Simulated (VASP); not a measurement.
Set up this calculation in VASP 6.6.1, as the native input.

```yaml
Task: single point
Functional: PBE
Potentials_or_basis: VASP PAW PBE potentials, release 64 (Sm_3, Sb), 4f in core
Cutoff: 520 eV
k_mesh: 7 × 7 × 7
Occupations: gaussian, width 0.05 eV
Spin: collinear spin, ferromagnetic start
Starting_moments: "[5.0, 0.0] μB"
Further_INCAR_settings: ALGO = Normal; EDIFF = 1e-06
```

The structure of SmSb lies in POSCAR:

```
SmSb
1.0
    0.0000000000      3.1340000000      3.1340000000
    3.1340000000      0.0000000000      3.1340000000
    3.1340000000      3.1340000000      0.0000000000
Sm Sb
1 1
Direct
    0.5000000000      0.5000000000      0.5000000000
    0.0000000000      0.0000000000      0.0000000000
```

One way to write it, as run:

INCAR

```
SYSTEM = SmSb
  PREC = Accurate
  ENCUT = 520
  EDIFF = 1E-6
  ISMEAR = 0
  SIGMA = 0.05
  LREAL = .FALSE.
  LASPH = .TRUE.
  NELM = 120
  ALGO = Normal
  ISIF = 2
  LWAVE = .FALSE.
  LCHARG = .TRUE.
  ISPIN = 2
  MAGMOM = 5 0
  LORBIT = 11
  LMAXMIX = 6
  GGA = PE
  LELF = .TRUE.
  LVHAR = .TRUE.
```

KPOINTS

```
regular mesh
0
G
  7 7 7
  0 0 0
```

Potentials or basis: VASP PAW PBE potentials, release 64 (Sm_3, Sb), 4f in core.

Run with:

```bash
$ cat potpaw_PBE.64/Sm_3/POTCAR potpaw_PBE.64/Sb/POTCAR > POTCAR
$ mpirun -np 1 vasp_std > vasp.out
```

Results of the run:

The pressure is 1.5 GPa, the band gap on the k mesh is none (metal or under the smearing width) and the net moment is 0.00 μB per cell. The valence electrons inside the program's atomic spheres are Sm 8.96; Sb 2.57.

Caveat: the magnetic or orbital state may not be the lowest; spin-orbit coupling is left out, which moves the levels of the heavy elements; the 4f electrons are frozen in the core as for a trivalent ion, so they carry no moment and show no levels.

It took 49 s on 1 thread of Intel(R) Xeon(R) Platinum 8259CL CPU @ 2.50GHz (Skylake/Cascade Lake) (shared host), peak memory 0.25 GiB.
